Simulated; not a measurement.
Write a Python script for the program's Python interface that makes band-curvature effective masses by finite differences of SnS, space group F-43m. Settings (first run): LDA, PAW, cutoff 435 eV, 6×6×6 k-points, fixed occupations.

```yaml
crystal:
  lattice:
    - [0.00000, 3.26514, 3.26514]
    - [3.26514, 0.00000, 3.26514]
    - [3.26514, 3.26514, 0.00000]
  atoms:
    - { symbol: Sn, position: [0.00000, 0.00000, 0.00000] }
    - { symbol: S, position: [0.75000, 0.75000, 0.75000] }
```

`sns_mass.py`
```python
from dataclasses import dataclass
import warnings

import dft
import numpy as np


@dataclass
class Settings:
    tolerance: float = 1e-09
    occupations: str = "fixed"


cfg = Settings()

warnings.simplefilter("ignore", dft.DeckWarning)

sns = (
    dft.Lattice.of((0.0, 3.265142, 3.265142), (3.265142, 0.0, 3.265142), (3.265142, 3.265142, 0.0))
    .atom("Sn", (0.0, 0.0, 0.0))
    .atom("S", (0.75, 0.75, 0.75))
)

base = (
    sns.calculation()
    .functional(dft.Functional.LDA)
    .basis(16 * dft.Ha)
    .kpoints(6)
    .scf(tolerance=cfg.tolerance)
    .occupations(cfg.occupations)
)
done = base.band_table().run()
rep = done.report
levels = np.array(rep["eigenvalues_ev"])
filled = round(rep["n_electrons"] / 2)
edges = {"top filled band": (filled - 1, levels[:, filled - 1].argmax()), "lowest empty band": (filled, levels[:, filled].argmin())}
gap = levels[:, filled].min() - levels[:, filled - 1].max()
print(f"gap on the mesh {gap:.3f} eV")
if gap <= 0.05:
    print("no gap: band-edge masses have no meaning here")
    edges = {}
reciprocal = 2 * np.pi * np.linalg.inv(done.lattice.cell_ang).T
step = 0.006  # 1/A

pairs = [(0, 1), (0, 2), (1, 2)]
moves = [sign * axis for axis in np.eye(3) for sign in (-1, 1)]
moves += [s1 * np.eye(3)[i] + s2 * np.eye(3)[j] for i, j in pairs for s1 in (1, -1) for s2 in (1, -1)]
for name, (band, index) in edges.items():
    together = int(np.sum(np.abs(levels[index] - levels[index, band]) < 2e-3))
    print(name, "at k =", np.round(rep["kpoints_frac"][index], 4), f"E = {levels[index, band]:.4f} eV, degeneracy {together}")
    centre = np.array(rep["kpoints_frac"][index]) @ reciprocal
    points = [centre] + [centre + step * move for move in moves]
    table = base.band_structure(points, intervals=1, cartesian=True).run().band_structure().channels[0].eigenvalues_ev
    if together > 1:
        level = np.flatnonzero(np.abs(levels[index] - levels[index, band]) < 2e-3)
        along = (table[1, level] + table[2, level] - 2 * table[0, level]) / step ** 2
        print("  degenerate level, no single mass tensor; masses of its branches along x:", np.round(7.61996 / along, 3), "m_e")
        continue
    e = table[:, band]
    hessian = np.diag((e[1:7:2] + e[2:7:2] - 2 * e[0]) / step ** 2)
    for (i, j), (pp, pm, mp, mm) in zip(pairs, e[7:].reshape(3, 4)):
        hessian[i, j] = hessian[j, i] = (pp - pm - mp + mm) / (4 * step ** 2)
    curvatures, axes = np.linalg.eigh(hessian)
    slope = (e[2:7:2] - e[1:7:2]) / (2 * step)
    print("  slope (eV A):", np.round(slope, 3) + 0.0, "" if np.abs(slope).max() < 0.05 else "- no extremum here, so these are local curvatures and no band-edge masses")
    for curvature, axis in zip(curvatures, axes.T):
        print(f"  principal mass {7.61996 / curvature:8.3f} m_e along", np.round(axis, 2) + 0.0)
```

```console
$ python sns_mass.py
gap on the mesh 0.198 eV
top filled band at k = [ 0.1667 -0.5    -0.3333] E = 4.3571 eV, degeneracy 1
  slope (eV A): [0.    1.681 0.   ] - no extremum here, so these are local curvatures and no band-edge masses
  principal mass   -0.371 m_e along [0. 0. 1.]
  principal mass   -0.888 m_e along [1. 0. 0.]
  principal mass   -1.240 m_e along [0. 1. 0.]
lowest empty band at k = [ 0.  -0.5 -0.5] E = 4.5548 eV, degeneracy 1
  slope (eV A): [0. 0. 0.]
  principal mass    1.583 m_e along [1. 0. 0.]
  principal mass    0.365 m_e along [ 0.   -0.99 -0.16]
  principal mass    0.365 m_e along [ 0.    0.16 -0.99]
```

Caveats:
- Semilocal gaps usually lie well under measured ones.
- The computed bands are complete only to about 5.1 eV above the Fermi level.
- This cell is a computed structure, which may not be the phase found in nature.
- Levels are Kohn-Sham eigenvalues on this mesh, without spin-orbit coupling.
- The masses are finite-difference curvatures at extrema found on a coarse mesh, which needn't be the true band edges; a step that is long against the gap makes them too heavy. At a valence maximum the curvature is negative (the hole mass is its size); mixed signs mark a saddle. Spin-orbit coupling is left out, and light masses scale with the Kohn-Sham gap.
- Timing: 8 s on 1 thread of Arm Neoverse V1, with other jobs on the host, peak memory 0.38 GiB.
